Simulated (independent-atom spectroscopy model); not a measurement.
Zn₃Cd₃B₄O₁₂: electron backscattering and penetration

Material: Zn₃Cd₃B₄O₁₂, density 4.793 g/cm³ (from a DFT-relaxed cell). Simulated by single-scattering Monte Carlo in a thick homogeneous target (6000 tracks per energy, so values carry statistical noise): Dirac partial-wave elastic cross sections of free atoms and continuous slowing down by the Joy-Luo formula, without straggling or secondary electrons. Tracks are followed down to 3 % of the beam energy or 100 eV, whichever is larger.

Beam tilt 70° from the normal.

```
beam (keV)  backscatter coefficient  mean exit energy / beam energy  depth holding 99 % of tracks (nm)  median deposition depth (nm)  radius holding 90 % of exits (nm)
         2                     0.53                            0.73                                 41                           8.1                                 29
        25                     0.57                            0.81                               2400                           600                               1500
        50                     0.59                            0.82                               7700                          2000                               4800
```

Run: 1.4 s of CPU time on 1 thread of Intel(R) Xeon(R) Processor @ 2.60GHz (shared host), peak memory 0.87 GiB.
